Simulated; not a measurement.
# SnSb: the cost of one run

Method: DFT PBE, scalar-relativistic, plane waves, PAW.

**1. The structure to begin with**

Symmetry: Fm-3m, No. 225, cubic system. Conventional cell: a = 6.130 Å, b = 6.130 Å, c = 6.130 Å, α = 90.00°, β = 90.00°, γ = 90.00°. Sn (site symmetry m-3m) has 6 Sb at 3.06 Å as nearest neighbours. Sb (site symmetry m-3m) is surrounded by 6 Sn at 3.06 Å.

Structure file:

```xyz
2
Lattice="0.0000 3.0650 3.0650 3.0650 0.0000 3.0650 3.0650 3.0650 0.0000" Properties=species:S:1:pos:R:3 pbc="T T T"
Sn    0.0000    0.0000    0.0000
Sb    3.0650    3.0650    3.0650
```

The structure comes from the Crystallography Open Database.

**2. The base run**

input.yaml

```yaml
crystal:
  lattice:
    - [0.0, 3.065, 3.065]
    - [3.065, 0.0, 3.065]
    - [3.065, 3.065, 0.0]
  atoms:
    - { symbol: Sn, position: [0.0, 0.0, 0.0] }
    - { symbol: Sb, position: [0.5, 0.5, 0.5] }
basis:
  ecutwfc: 420
  fft_grid_basis: typed
kpoints:
  mp_grid: { grid: [10, 10, 10] }
hamiltonian:
  xc: pbe
scf:
  occupations: { method: gaussian, width: 0.05 }
output:
  forces: true
  stress: true
  eigenvalues: true
  bader: true
  write_density: true
  volumetric_format: npy
  elf: true
```

Started as:

```
$ dft run input.yaml --threads 2 --pin off --max-ram 5120MiB --backend cpu --events-out ev --progress --plain --runs-dir out
```

Q: Estimate wall time and peak memory on 2 threads of Intel Xeon Platinum 8259CL at 2.50GHz (Skylake/Cascade Lake), shared host.

About 8.2 s, with a peak of 0.44 GiB.
